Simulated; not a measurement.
## ZrH under changes of volume

One of the cells (13.008 Å³/atom); the others are scaled copies at fixed shape and fractional positions:

```xyz
4
Lattice="3.2428 0.0000 0.0000 0.0000 3.2428 0.0000 0.0000 0.0000 4.9480" Properties=species:S:1:pos:R:3 pbc="T T T"
Zr    1.6214    0.0000    2.4740
Zr    0.0000    1.6214    0.0000
H     0.0000    0.0000    1.2370
H     0.0000    0.0000    3.7110
```

```yaml
Program: an electronic-structure code
Functional: PBE
Potentials_or_basis: built-in PAW
Cutoff: "420 eV (not typed: the program's choice for these potentials)"
k_mesh: 8 × 8 × 6
Occupations: fermi-dirac, width 0.05 eV
Spin: no spin polarisation
```

| volume (Å³/atom) | energy over the lowest point (meV/atom) | pressure (GPa) |
| --- | --- | --- |
| 12.227 | 23.67 | 9.3 |
| 12.488 | 11.22 | 6.2 |
| 12.748 | 3.48 | 3.5 |
| 13.008 | 0.00 | 1.0 |
| 13.268 | 0.38 | -1.3 |
| 13.528 | 4.28 | -3.4 |
| 13.788 | ? | ? |

**Question.** What does the run at 13.788 Å³/atom give?

**Answer.** Energy over the lowest point 11.36 meV/atom; pressure -5.2 GPa.

Worked out: A Birch-Murnaghan fit of order 3 (a polynomial in V^(-2/3)) to the other rows has its minimum at 13.11 Å³/atom with B0 = V·E''(V) = 116 GPa and B' = 3.7 at fixed shape and positions, which overstates the stiffness. It gives 11.39 meV/atom at 13.788 Å³/atom, against the run's 11.36, and -dE/dV = -5.3 GPa, against -5.2.

Energies are extrapolated to zero smearing.

Time and hardware: 7 timed runs behind this (PBE single point; inputs of 4 atoms) took 1.1 to 1.4 s of wall time each (median 1.1 s), on 2 threads of Intel Xeon Platinum 8375C (Ice Lake). Launch command: `dft run input.yaml --threads 2 --pin off --max-ram 5120MiB --backend cpu --events-out ev --progress --plain --runs-dir out`. The hosts were shared, so the times are rough. The program was a development build.
